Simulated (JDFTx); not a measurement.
## AgI under changes of volume

One of the cells (29.346 Å³/atom); the others are scaled copies at fixed shape and fractional positions:

```xyz
2
Lattice="0.0000 3.0845 3.0845 3.0845 0.0000 3.0845 3.0845 3.0845 0.0000" Properties=species:S:1:pos:R:3 pbc="T T T"
I     3.0845    3.0845    3.0845
Ag    0.0000    0.0000    0.0000
```

Measurements of this composition are mostly on another form, of space group No. 229.

- Program: JDFTx 1.7.0 (patched build)
- Functional: PBE
- Potentials or basis: PseudoDojo-SR-PBE-0.5-standard
- Cutoff: 1116 eV
- Density cutoff: 4463 eV
- k mesh: 8 × 8 × 8
- Occupations: fermi-dirac, width 0.05 eV
- Spin: no spin polarisation

| volume (Å³/atom) | energy over the lowest point (meV/atom) | pressure (GPa) | gap on the mesh (eV) |
| --- | --- | --- | --- |
| 27.586 | 10.37 | 2.2 | 0.57 |
| 28.173 | 3.88 | 1.3 | 0.63 |
| 28.759 | 0.56 | 0.5 | 0.68 |
| 29.346 | 0.00 | -0.2 | 0.74 |
| 29.933 | ? | ? | ? |
| 30.520 | 5.93 | -1.4 | 0.83 |
| 31.107 | 11.88 | -1.9 | 0.88 |

Q: What does the run at 29.933 Å³/atom give?

A: Energy over the lowest point 1.88 meV/atom; pressure -0.9 GPa; gap on the mesh 0.79 eV.

Worked out: A Birch-Murnaghan fit of order 3 (a polynomial in V^(-2/3)) to the other rows has its minimum at 29.18 Å³/atom with B0 = V·E''(V) = 34 GPa and B' = 5.3. It gives 1.89 meV/atom at 29.933 Å³/atom, against the run's 1.88, and -dE/dV = -0.8 GPa, against -0.9. A straight line through the other rows of the gap, of slope 2.56 eV per unit of ln V, gives 0.78 eV, against the run's 0.79.

Energies are extrapolated to zero smearing.

Caveats: the empty levels aren't tightly converged; spin-orbit coupling is left out, which moves the levels of the heavy elements.

A mesh can miss the band edges.

Run times: 7 timed runs behind this (PBE equation of state; inputs of 2 atoms) took 2.4 to 3.1 min of wall time each (median 2.5 min), on one thread of Arm Neoverse V1. Launch command: `jdftx -c 1 -i AgI.in -o AgI.out`. The hosts were shared with other jobs.
